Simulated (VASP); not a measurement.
Crystal: TiO.

```
Ti O
1.0
     3.03100    0.00000    0.00000
    -1.51550    2.62492    0.00000
     0.00000    0.00000    3.23770
Ti O
1 1
Direct
  0.66667 0.33333 0.00000
  0.00000 0.00000 0.50000
```

Base run:

```yaml
Program: VASP 6.6.1
Functional: BLYP
Potentials_or_basis: VASP PAW PBE potentials, release 64 (Ti_sv, O)
Cutoff: 520 eV
k_mesh: 10 × 10 × 8
Occupations: fermi-dirac, width 0.05 eV
Spin: no spin polarisation
```

Its results: pressure -30.5 GPa.

After a change of settings the same cell gave: pressure -35.6 GPa. Which change was it?
A. functional from BLYP to AM05; further incar settings from ALGO = Fast; EDIFF = 1e-06 to ALGO = Normal; EDIFF = 1e-06
B. functional from BLYP to revPBE; further incar settings from ALGO = Fast; EDIFF = 1e-06 to ALGO = Normal; EDIFF = 1e-06
C. functional from BLYP to LAK; further incar settings from ALGO = Fast; EDIFF = 1e-06 to ALGO = Normal; EDIFF = 1e-06; NBANDS = 16

C.

Caveats: the pressure on the cell as given is tens of GPa; the PAW data sets were made with another functional, which shifts forces and pressure a little.

Cost: 5 timed runs behind this (inputs of 2 atoms) took 16 s to 1.7 min of wall time each (median 42 s), on one MPI rank of Intel Xeon Platinum 8488C (Sapphire Rapids) or Intel Xeon Platinum 8559C (Emerald Rapids). For example: revPBE band structure, 16 s; LAK band structure, 1.7 min. This isn't a like-for-like benchmark. The hosts were shared with other jobs.
